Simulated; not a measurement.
# Notes on K4HgP2

```yaml
crystal:
  lattice:
    - [2.84904, 4.93469, 0.00000]
    - [-2.84904, 4.93469, 0.00000]
    - [0.00000, -3.28979, 9.03529]
  atoms:
    - { symbol: K, position: [0.38910, 0.38910, 0.16730] }
    - { symbol: K, position: [0.61090, 0.61090, 0.83270] }
    - { symbol: Hg, position: [0.00000, 0.00000, 0.00000] }
    - { symbol: P, position: [0.08830, 0.08830, 0.26490] }
    - { symbol: P, position: [0.91170, 0.91170, 0.73510] }
    - { symbol: K, position: [0.20800, 0.20800, 0.62400] }
    - { symbol: K, position: [0.79200, 0.79200, 0.37600] }
```

Method: PBE, no spin polarisation; PAW, plane waves to 420 eV, 5×5×5 Γ-centred mesh, fermi-dirac occupations (width 0.0145 eV), atoms fixed.

Problem. Is it stable against the elements?

Solution. -0.40 eV an atom against the elements' usual phases (free molecules for gases, crystals otherwise, with no correction for O₂ or N₂), so it is bound against them; other compounds may still compete. Relaxing would lower it.

Problem. What is the band gap?

Solution. The gap is 0.98 eV, indirect (the least direct gap found is 1.05 eV). A semilocal functional usually gives too small a gap.

Problem. Which atom feels the largest force, and which way?

Solution. The largest is on P4 (and as large on other atoms): 0.16 eV/Å, components (0.00, 0.00, 0.16). It makes 180° with the line to a nearest neighbour, Hg3 at 2.39 Å, pointing away from it.

Problem. Which element gives electrons and which takes them?

Solution. Bader charges in e: K +0.74, Hg -0.36, P -1.29. In the mean K gives up most and P takes most.

Problem. Is the cell too large or too small?

Solution. The pressure is 0.3 GPa (compression positive), so with the atoms held at these fractions the cell is close to zero pressure.

Origin: a database entry at a rescaled volume. Caveats: no spin-orbit coupling, which can shift this gap by tenths of an eV.

Cost: the run behind this (7 atoms in its input) needed 1.7 min of wall time on one thread (processor not recorded). The program was a development build.
